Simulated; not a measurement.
# Hg: what changed settings do

The reference input for the program (plane-wave DFT with PAW):

```yaml
crystal:
  lattice:
    - [3.4618096384, 0.0, 0.0]
    - [-1.7309048192, 2.9980150899, 0.0]
    - [0.0, 0.0, 5.48754828]
  atoms:
    - { symbol: Hg, position: [0.66666667, 0.33333333, 0.75] }
    - { symbol: Hg, position: [0.33333333, 0.66666667, 0.25] }
basis:
  ecutwfc: 420
kpoints:
  mp_grid: { grid: [6, 6, 4] }
hamiltonian:
  xc: pbe
scf:
  occupations: { method: gaussian, width: 0.1 }
output:
  forces: true
  stress: true
  eigenvalues: true
```

Command:

```bash
dft run input.yaml --threads 1 --pin off --max-ram 1331MiB --backend cpu --events-out ev --progress --plain --runs-dir out
```

The run converges in 6 SCF iterations on 21 irreducible k-points: pressure 1.17 GPa, no gap.

Settings here are deliberately varied, not converged. Each trial's input is given as a difference from the reference's; energies are extrapolated to zero smearing where there is one, and pressure is positive in compression.

Trial 1:

```diff
 basis:
-  ecutwfc: 420
+  ecutwfc: 370
 kpoints:
-  mp_grid: { grid: [6, 6, 4] }
+  mp_grid: { grid: [6, 2, 4] }
 hamiltonian:
+  dispersion: d3bj
+dielectric:
+  field_mesh: kpoints
```

The program refuses the input:

```text
Error: dielectric: with output.stress: true / relax.cell: / md.ensemble: npt_langevin / elastic: — a dielectric run assembles no stress — the request is not carried onto its reference SCF, so the run would end without the tensor the deck asked for; drop the stress request and compute the stress in a separate scf run of the same crystal
```

Next try, with these keys changed back:

```diff
-dielectric:
-  field_mesh: kpoints
```

The run converges in 6 SCF iterations on 18 irreducible k-points: pressure 0.10 GPa, largest force 0.089 eV/Å, no gap. It warns that the cutoff lies under the recommended one, 420 eV for these potentials; that the mesh lowers the symmetry.

Trial 2:

```diff
 kpoints:
-  mp_grid: { grid: [6, 6, 4] }
+  mp_grid: { grid: [3, 6, 3], shift: [0.25, 0.25, 0.25] }
```

The run converges in 6 SCF iterations on 27 irreducible k-points: energy 10.3 meV per atom below the reference, pressure 1.00 GPa, largest force 0.006 eV/Å, gap on the sampled k-points 0.82 eV (the reference is a metal, so it comes from the sampling or the changed settings). It warns that the mesh lowers the symmetry.

Trial 3:

```diff
 crystal:
   atoms:
-    - { symbol: Hg, position: [0.66666667, 0.33333333, 0.75] }
+    - { symbol: Hg, position: [0.6666666667, 0.3333333333, 0.75], spin: 2.0 }
 hamiltonian:
-  xc: pbe
+  xc: pw92
 scf:
+  lower_state_search: "off"
 output:
+  populations: true
+magnetization:
+  spin_polarized: true
```

The run converges in 12 SCF iterations on 21 irreducible k-points: pressure -4.05 GPa, no gap, cell moment 0.00 μB. It warns that the starting moments were lost.

Trial 4:

```diff
 basis:
-  ecutwfc: 420
+  ecutwfc: 310
+  xc_grid: 2
```

The run converges in 6 SCF iterations on 21 irreducible k-points: energy 63.1 meV per atom above the reference, pressure 1.24 GPa, no gap. It warns that the cutoff lies under the recommended one, 420 eV for these potentials.

Trial 5 (volume scaled):

```diff
 crystal:
   lattice:
-    - [3.4618096384, 0.0, 0.0]
-    - [-1.7309048192, 2.9980150899, 0.0]
-    - [0.0, 0.0, 5.48754828]
+    - [3.4525534187, 0.0, 0.0]
+    - [-1.7262767094, 2.9899989685, 0.0]
+    - [0.0, 0.0, 5.472875621]
 basis:
-  ecutwfc: 420
+  ecutwfc: 370
 kpoints:
-  mp_grid: { grid: [6, 6, 4] }
+  mp_grid: { grid: [1, 4, 2] }
 scf:
-  occupations: { method: gaussian, width: 0.1 }
+  occupations: { method: fermi_dirac, width: 0.015 }
+  convergence: { dr2_threshold: "1e-6 eV" }
 output:
+  efg: {}
+magnetization:
+  spin_polarized: true
+  initial_magnetization: 4.0
```

The run converges in 14 SCF iterations on 6 irreducible k-points: energy 1.69 eV per atom below the reference, pressure -7.54 GPa, largest force 0.265 eV/Å, gap on the sampled k-points 0.33 eV (the reference is a metal, so it comes from the sampling or the changed settings), cell moment 0.00 μB. It warns that the cutoff lies under the recommended one, 420 eV for these potentials; that the SCF threshold is loose for the forces; that field gradients leave spin–orbit coupling out; that the starting moments were lost; that the SCF threshold is loose for the stress; that the mesh lowers the symmetry.

Trial 6:

```diff
 kpoints:
-  mp_grid: { grid: [6, 6, 4] }
+  mp_grid: { grid: [3, 1, 5] }
 hamiltonian:
+  vdw: d3
 scf:
+  max_iter: 83
```

The program refuses the input:

```text
Error: YAML parse error: error: line 15 column 3: unknown field `vdw`, expected one of xc, dispersion, noncollinear_xc, pseudopotentials, hubbard, deformation_potential_offset, integrals
```

Next try, without the unknown key:

```diff
 hamiltonian:
-  vdw: d3
```

The run converges in 6 SCF iterations on 6 irreducible k-points: energy 2.00 eV per atom below the reference, pressure -14.05 GPa, largest force 0.105 eV/Å, no gap. It warns that the mesh lowers the symmetry.

Trial 7:

```diff
 basis:
-  ecutwfc: 420
+  ecutwfc: "25 Ry"
+  ecutrho_ratio: 4
 hamiltonian:
-  xc: pbe
+  xc: lda
 scf:
+  mixing: { algorithm: msr1, beta: 0.069, ndim: 12, preconditioner: none }
+  initial_density: { chi_scale: 0, normalization: atom }
+  max_iter: 70
```

The run converges in 7 SCF iterations on 21 irreducible k-points: pressure -4.06 GPa, no gap. It warns that the cutoff lies under the recommended one, 420 eV for these potentials.

Trial 8 (volume scaled):

```diff
 crystal:
   lattice:
-    - [3.4618096384, 0.0, 0.0]
-    - [-1.7309048192, 2.9980150899, 0.0]
-    - [0.0, 0.0, 5.48754828]
+    - [3.8070366967, 0.0, 0.0]
+    - [-1.9035183484, 3.2969904925, 0.0]
+    - [0.0, 0.0, 6.034791008]
 kpoints:
-  mp_grid: { grid: [6, 6, 4] }
+  mp_grid: { grid: [3, 3, 1], shift: [0, 0, 0.5] }
 scf:
-  occupations: { method: gaussian, width: 0.1 }
+  occupations: { method: cold, width: 0.17 }
+  eigensolver: { kind: davidson }
+  max_iter: 97
```

The run converges in 6 SCF iterations on 3 irreducible k-points: energy 271 meV per atom below the reference, pressure -3.10 GPa, gap on the sampled k-points 3.12 eV (the reference is a metal, so it comes from the sampling or the changed settings).

Trial 9:

```diff
 hamiltonian:
+  hubbard: { sites: [{ species: Hg, l: d, u: 5.1, j: 0.55 }] }
+  dispersion: none
 scf:
+  lower_state_search: "off"
```

The run converges in 6 SCF iterations on 21 irreducible k-points: pressure 1.74 GPa, no gap. It warns that the count of filled bands differs between k-points. Under a U the state reached may not be the lowest.

Trial 10:

```diff
 kpoints:
-  mp_grid: { grid: [6, 6, 4] }
+  mp_grid: { grid: [3, 3, 2] }
 scf:
-  occupations: { method: gaussian, width: 0.1 }
+  occupations: { method: gaussian, width: 0.014 }
```

The run converges in 6 SCF iterations on 6 irreducible k-points: energy 55.0 meV per atom above the reference, pressure 1.30 GPa, no gap.

Trial 11 (one atom moved):

```diff
 crystal:
   atoms:
-    - { symbol: Hg, position: [0.66666667, 0.33333333, 0.75] }
+    - { symbol: Hg, position: [0.6666666667, 0.3333333333, 0.7864461486] }
 basis:
+  ecutrho_ratio: 4
 kpoints:
-  mp_grid: { grid: [6, 6, 4] }
+  mp_grid: { grid: [5, 3, 3] }
 hamiltonian:
+  dispersion: d3bj
 scf:
-  occupations: { method: gaussian, width: 0.1 }
+  occupations: { method: tetrahedron }
+  max_iter: 300
```

The run converges in 7 SCF iterations on 23 irreducible k-points: pressure -0.11 GPa, largest force 0.354 eV/Å, no gap. It warns that the printed bands weren't solved further after the SCF; that the mesh lowers the symmetry; that forces and stress under tetrahedra may miss the energy's slope.

Trial 12 (volume scaled):

```diff
 crystal:
   lattice:
-    - [3.4618096384, 0.0, 0.0]
-    - [-1.7309048192, 2.9980150899, 0.0]
-    - [0.0, 0.0, 5.48754828]
+    - [3.6684744884, 0.0, 0.0]
+    - [-1.8342372442, 3.1769921001, 0.0]
+    - [0.0, 0.0, 5.8151466927]
 basis:
-  ecutwfc: 420
+  ecutwfc: 180
+  ecutrho_ratio: 5
 hamiltonian:
-  xc: pbe
+  xc: blyp
 scf:
-  occupations: { method: gaussian, width: 0.1 }
+  occupations: { method: fermi_dirac, width: "300 K" }
+  n_extra_bands: 20
```

The run converges in 7 SCF iterations on 21 irreducible k-points: pressure -2.74 GPa (unreliable at so low a cutoff), gap on the sampled k-points 1.43 eV (the reference is a metal, so it comes from the sampling or the changed settings). It warns that the cutoff lies under the recommended one, 420 eV for these potentials.

Wall times with 2 atoms in the input, where recorded: PBE single point (7 runs), 1.3 to 7.1 s each; BLYP single point, 2.4 s; PBE+D3(BJ) single point (2 runs), 1.9 to 3.2 s each; PBE+U single point, 4.8 s; LDA single point (2 runs), 2.3 to 16 s each. They ran on one thread (processor not recorded). Each time covers all that its run computed. The program was a development build.
